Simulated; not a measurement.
# HgSe (Fm-3m): settings compared

One crystal, HgSe, is run at these levels: RPBE, revPBE; tasks: band structure.

Program: an electronic-structure code. These are calculated values, not measurements. Logs are shortened: lines on timing, memory, paths and dates and some standing lists are left out, and cuts for length are marked.

## 1. The structure

Symmetry: Fm-3m, No. 225, cubic system. The conventional cell has a = 5.809 Å, b = 5.809 Å, c = 5.809 Å, α = 90.00°, β = 90.00°, γ = 90.00°. Around Hg (site symmetry m-3m) lie 6 Se at 2.90 Å. Around Se (site symmetry m-3m) lie 6 Hg at 2.90 Å.

Measurements of this composition are mostly on another form, of space group No. 216.

## 2. Band structure, RPBE

File input.yaml:

```yaml
crystal:
  lattice:
    - [0.0, 2.904612, 2.904612]
    - [2.904612, 0.0, 2.904612]
    - [2.904612, 2.904612, 0.0]
  atoms:
    - { symbol: Hg, position: [0.0, 0.0, 0.0] }
    - { symbol: Se, position: [0.5, 0.5, 0.5] }
hamiltonian:
  xc: rpbe
  pseudopotentials: { kind: paw }
kpoints:
  mp_grid: { grid: [8, 8, 8] }
  band_path:
    path:
      - [[0.0, 0.0, 0.0], [0.5, 0.0, 0.5], [0.5, 0.25, 0.75], [0.375, 0.375, 0.75], [0.0, 0.0, 0.0], [0.5, 0.5, 0.5], [0.625, 0.25, 0.625], [0.5, 0.25, 0.75], [0.5, 0.5, 0.5], [0.375, 0.375, 0.75]]
      - [[0.625, 0.25, 0.625], [0.5, 0.0, 0.5]]
    npoints: 14
scf:
  occupations: { method: fermi_dirac, width: 0.05 }
  n_extra_bands: 6
output:
  forces: true
  stress: true
  eigenvalues: true
  fatbands: false
```

Potentials or basis: built-in PAW.

The run is started by

```bash
$ dft run input.yaml --threads 2 --pin off --max-ram 5632MiB --backend cpu --events-out ev --progress --plain --runs-dir out
```

The log of the run:

```text
Warning: RAYON_NUM_THREADS=2 ignored (pool sized by the plan → 2); use --threads N
scf.n_extra_bands = 6 over 18 filled bands (N_el = 36.0): the run solves 24 bands
Engine: dft, aarch64-unknown-linux-gnu
Pseudopotentials: kind: paw
Pseudopotential: Hg, paw, valence charge 20, recommended cutoff 420 eV (normal), Hg.paw
Pseudopotential: Se, paw, valence charge 16, recommended cutoff 420 eV (normal), Se.paw
Functional definition: RPBE
  parameter kappa = 0.804
  parameter beta = 0.06672455060314922
  exchange = rpbe_x(kappa = kappa, mu = beta*pi^2/3)
  correlation = pbe_c(beta = beta)
Crystal: 2 atoms, lattice volume = 49.011 Å³
Basis set: ecut = 420 eV, 941 PW (Γ), exchange–correlation on 60×60×60 points (8 copies of the dense FFT grid, shifted against one another)
Bands: 24, of which v1, the nominal top of the filled ones, is band 18 counted from 1 (17 counted from 0)
Symmetry: 48 space group operations
Space group: Fm-3m (ITA 225), of the structure as read, at distance tolerance 3.7e-5 Å
k-points: 29 of 512
Non-local potential: Hg, projectors of the file, l = 0: 3, l = 1: 2, l = 2: 2, l = 3: 1
Non-local potential: Se, projectors of the file, l = 0: 2, l = 1: 2, l = 2: 3, l = 3: 1
PAW form: soft (Blöchl's): semilocal exchange-correlation on the pseudo side does not see the compensation charge
PAW frozen core: Hg, regenerated for the run's functional, and the local potential with it (the file was generated under x = pbe(κ = 0.804, μ = 0.2195149727645171), c = pbe(β = 0.06672455060314922))
PAW frozen core: Se, regenerated for the run's functional, and the local potential with it (the file was generated under x = pbe(κ = 0.804, μ = 0.2195149727645171), c = pbe(β = 0.06672455060314922))
PAW one-centre angular grid: Hg, 590 points (default); XC on 64 Gauss nodes
PAW one-centre angular grid: Se, 590 points (default); XC on 64 Gauss nodes
Initial density: superposition of atomic densities (neutral atoms: chi_scale 0, normalization atom), corrected by the library's trained network
Initial wavefunctions: pseudopotential atomic-orbital guess
Functional: x = rpbe, c = pbe(β = 0.06672455060314922)
SCF iter   1: F=—  HF=-19303.224782 eV  |F-HF|=—  |Δ(HF+E_count)|=         —  Δρ=2.72e-3  dr2=3.28e-3  ethr=1.77e-3  ⟨swp⟩=5.9  Hψ=3037  notcnv=0  defer=2
preconditioner: auto → LDOS  [metal: Δε(μ)=0.068 eV  Ē_g=13.018 eV  σ=0.050 eV  W_gap=0.30  n_scr=14 (ndim 8)  ℏωp=22.5 eV  f_vac=0.040  D(μ)=1.48/eV (n_scr^D=14)  β→1.0]
SCF iter   2: F=—  HF=-19303.225240 eV  |F-HF|=—  |Δ(HF+E_count)|=   4.58e-4  Δρ=1.20e-3  dr2=5.27e-4  ethr=9.11e-6  ⟨swp⟩=2.0  Hψ=1542  notcnv=0  defer=42
SCF iter   3: F=—  HF=-19303.225013 eV  |F-HF|=—  |Δ(HF+E_count)|=   2.27e-4  Δρ=3.10e-4  dr2=5.19e-5  ethr=1.46e-6  ⟨swp⟩=2.0  Hψ=1156  notcnv=0  defer=42
SCF iter   4: F=—  HF=-19303.224993 eV  |F-HF|=—  |Δ(HF+E_count)|=   2.05e-5  Δρ=1.03e-4  dr2=6.24e-6  ethr=1.44e-7  ⟨swp⟩=2.0  Hψ=1061  notcnv=0  defer=42
SCF iter   5: F=—  HF=-19303.224991 eV  |F-HF|=—  |Δ(HF+E_count)|=   2.21e-6  Δρ=1.84e-5  dr2=2.08e-7  ethr=1.73e-8  ⟨swp⟩=2.0  Hψ=1049  notcnv=0  defer=42
SCF iter   6: F=-19303.224991 eV  HF=-19303.224991 eV  |F-HF|=4.47e-9  |Δ(HF+E_count)|=   4.33e-9  Δρ=2.98e-6  dr2=7.41e-9  ethr=2.78e-10  ⟨swp⟩=7.6  Hψ=3004  notcnv=0
SCF 1 converged in 6 iterations: F = -19303.224991 eV  dr2 = 7.41e-9
NSCF: frozen V_eff on 142 k-points
SCF converged after 6 iterations
Free energy (F): -19303.224991 eV
Harris-Foulkes:  -19303.224991 eV  (|F-HF|=4.47e-9)
Internal energy: -19303.214155 eV  (E = F + TS)
E sigma→0 (E₀):  -19303.219573 eV
Entropy (-TS):   -0.010836 eV (-5.418 meV/atom)
Fermi energy:    10.901146 eV
--- Per-component energies (eV) ---
  E_band       = -790.500060
  E_kinetic    = 720.238615
  E_local      = -5006.313161  (includes V_loc(G=0)·N_el)
  E_nonlocal   = -524.135478
  E_hartree    = 2299.406980
  E_xc         = -324.103320
  E_vxc        = -359.000092  (∫ρ·V_xc dr)
  E_paw        = -11875.959590  (= ΣΔE_a)
  E_vpaw       = -220.103988  (= ΣTr[D̂ρ^β])
  E_aug_tail   = 0.000369  (compensation charges beyond the density's cutoff)
  E_ewald      = -4592.016578
  E_core_change = -0.331993  (= ΣΔE_core)
  E_smearing   = -0.010836  (= −TS)
  E_closure    = 0.000000  (closes the sum)
  Σ components = -19303.224991   (vs F -19303.224991, Δ=0.00e0)
--- Forces (eV/Å), atoms counted from 1 ---
  atom   1  Hg    -0.00000000     0.00000000    -0.00000000
  atom   2  Se     0.00000000    -0.00000000    -0.00000000
  max |Σ_I F_I| component: 4.04e-30 eV/Å
--- Stress (GPa, compression-positive) ---
        1.847715      -0.000000      -0.000000
       -0.000000       1.847715       0.000000
        0.000000       0.000000       1.847715
  P = ⅓ Tr σ = 1.8477 GPa (18.477 kbar)
--- Band table (eV; the first three rows and the last of 29) ---
  k-point 0: bands = ["-103.4021", "-51.9030", "-51.9030", "-51.9030", "-36.4599", "-36.4599", "-36.4592", "-36.4592", "-36.4592", "-2.3769", "4.5074", "4.5074", "4.5254", "4.5254", "4.5254", "9.5283", "9.8620", "9.8620", "9.8620", "20.0543", "20.0543", "20.0543", "20.5226", "20.5226"]
  k-point 1: bands = ["-103.4021", "-51.9031", "-51.9030", "-51.9030", "-36.4599", "-36.4599", "-36.4592", "-36.4591", "-36.4591", "-2.2642", "4.4361", "4.4361", "4.4991", "4.5570", "4.5570", "8.0666", "10.0151", "10.0151", "11.3697", "18.2652", "19.1109", "19.1109", "20.3839", "20.6577"]
  k-point 2: bands = ["-103.4021", "-51.9035", "-51.9031", "-51.9031", "-36.4599", "-36.4599", "-36.4591", "-36.4591", "-36.4591", "-1.9655", "4.2708", "4.2708", "4.3758", "4.6394", "4.6394", "6.7505", "10.3954", "10.3954", "12.7974", "16.5158", "17.6053", "17.6053", "20.3976", "21.3547"]
  k-point 28: bands = ["-103.4021", "-51.9036", "-51.9036", "-51.9034", "-36.4599", "-36.4598", "-36.4591", "-36.4591", "-36.4589", "-1.4597", "4.2225", "4.4987", "4.4987", "4.8452", "5.1381", "7.0994", "7.7159", "7.7159", "12.8316", "16.5672", "18.2293", "18.2293", "22.7280", "22.7280"]
```

It took 2.9 s on 2 threads of Arm Neoverse V1, shared host; peak memory 0.35 GiB.

Results:

```yaml
Free_energy: -19303.2250 eV
Pressure: 1.8 GPa
Band_gap_on_the_k_mesh: none (metal or under the smearing width)
```

Levels at the corners of the path, in eV from the Fermi level:
```csv
point,band 14,band 15,band 16,band 17,band 18,band 19,band 20,band 21,band 22,band 23
Γ,-6.38,-6.38,-1.37,-1.04,-1.04,-1.04,9.15,9.15,9.15,9.62
X,-6.06,-5.62,-4.18,-2.33,-2.33,-2.11,6.19,9.20,9.95,9.95
W,-6.06,-5.76,-3.80,-3.19,-3.19,1.93,5.67,7.33,7.33,11.83
K,-6.10,-5.89,-4.19,-3.57,-1.46,0.47,6.17,7.97,8.13,9.53
Γ,-6.38,-6.38,-1.37,-1.04,-1.04,-1.04,9.15,9.15,9.15,9.62
L,-6.14,-6.14,-5.10,0.10,0.10,2.90,4.29,5.14,5.14,11.46
U,-6.10,-5.89,-4.19,-3.57,-1.46,0.47,6.17,7.97,8.13,9.53
W,-6.06,-5.76,-3.80,-3.19,-3.19,1.93,5.67,7.33,7.33,11.83
L,-6.14,-6.14,-5.10,0.10,0.10,2.90,4.29,5.14,5.14,11.46
K,-6.10,-5.89,-4.19,-3.57,-1.46,0.47,6.17,7.97,8.13,9.53
U,-6.10,-5.89,-4.19,-3.57,-1.46,0.47,6.17,7.97,8.13,9.53
X,-6.06,-5.62,-4.18,-2.33,-2.33,-2.11,6.19,9.20,9.95,9.95
```

Caveat: spin-orbit coupling is left out, which moves the levels of the heavy elements; the PAW data sets come from PBE, with cores solved anew for the run's functional, which leaves a small shift of forces and pressure.

## 3. Band structure, revPBE

input.yaml: that of step 2 with these lines changed.

```diff
@@ -9,3 +9,3 @@
 hamiltonian:
-  xc: rpbe
+  xc: revpbe
   pseudopotentials: { kind: paw }
```

Potentials or basis: built-in PAW.

The run is started by

```bash
$ dft run input.yaml --threads 2 --pin off --max-ram 5632MiB --backend cpu --events-out ev --progress --plain --runs-dir out
```

Wall time 2.9 s (2 threads of Arm Neoverse V1, shared host); peak memory 0.35 GiB.

The run converged. Its results:

| Property | Result |
| --- | --- |
| Free energy | -19297.3071 eV |
| Pressure | 1.2 GPa |
| Band gap on the k mesh | none (metal or under the smearing width) |

Levels at the corners of the path, in eV from the Fermi level:
| point | band 16 | band 17 | band 18 | band 19 | band 20 | band 21 |
| --- | --- | --- | --- | --- | --- | --- |
| Γ | -1.40 | -1.04 | -1.04 | -1.04 | 9.14 | 9.14 |
| X | -4.19 | -2.34 | -2.34 | -2.12 | 6.17 | 9.17 |
| W | -3.81 | -3.19 | -3.19 | 1.93 | 5.65 | 7.30 |
| K | -4.20 | -3.57 | -1.46 | 0.46 | 6.15 | 7.95 |
| Γ | -1.40 | -1.04 | -1.04 | -1.04 | 9.14 | 9.14 |
| L | -5.10 | 0.10 | 0.10 | 2.87 | 4.28 | 5.12 |
| U | -4.20 | -3.57 | -1.46 | 0.46 | 6.15 | 7.95 |
| W | -3.81 | -3.19 | -3.19 | 1.93 | 5.65 | 7.30 |
| L | -5.10 | 0.10 | 0.10 | 2.87 | 4.28 | 5.12 |
| K | -4.20 | -3.57 | -1.46 | 0.46 | 6.15 | 7.95 |
| U | -4.20 | -3.57 | -1.46 | 0.46 | 6.15 | 7.95 |
| X | -4.19 | -2.34 | -2.34 | -2.12 | 6.17 | 9.17 |

Caveat: spin-orbit coupling is left out, which moves the levels of the heavy elements; the PAW data sets come from PBE, with cores solved anew for the run's functional, which leaves a small shift of forces and pressure.
